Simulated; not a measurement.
Input of a run:

File input.yaml:

```yaml
crystal:
  lattice:
    - [4.452, 0.0, 0.0]
    - [0.0, 2.76, 0.0]
    - [0.0, 0.0, 4.811]
  atoms:
    - { symbol: Ir, position: [0.744903, 0.501697, 0.328341] }
    - { symbol: Ir, position: [0.248794, 0.49236, 0.657406] }
    - { symbol: W, position: [0.750641, -0.007224, 0.841432] }
    - { symbol: W, position: [0.258734, -0.007849, 0.171757] }
hamiltonian:
  xc: pbe
  pseudopotentials: { kind: paw }
kpoints:
  mp_grid: { grid: [6, 10, 6] }
scf:
  occupations: { method: fermi_dirac, width: 0.05 }
output:
  forces: true
  stress: true
  eigenvalues: true
  write_density: true
  write_potential: true
  elf: true
  volumetric_format: npy
```

Potentials or basis: built-in PAW.

Launch:

```sh
$ dft run input.yaml --threads 2 --pin off --max-ram 5120MiB --backend cpu --events-out ev --progress --plain --runs-dir out
```

Problem. Predict the band gap on the k mesh.

Solution. None (metal or under the smearing width).

Problem. Estimate the largest force.

Solution. 1.827 eV/Å.

Problem. Predict the pressure.

Solution. 9.6 GPa.

Stress tensor (GPa, compression positive):
```
 9.70 -0.17 -0.31
-0.17  8.83 -0.46
-0.31 -0.46 10.14
```

Spin-orbit coupling is left out, which matters for the levels of Ir, W.

The PBE single point behind this (4 atoms in its input) took 22 s on 2 threads of Arm Neoverse V1, with a peak memory of 0.54 GiB. The host was shared with other jobs. The program was a development build.
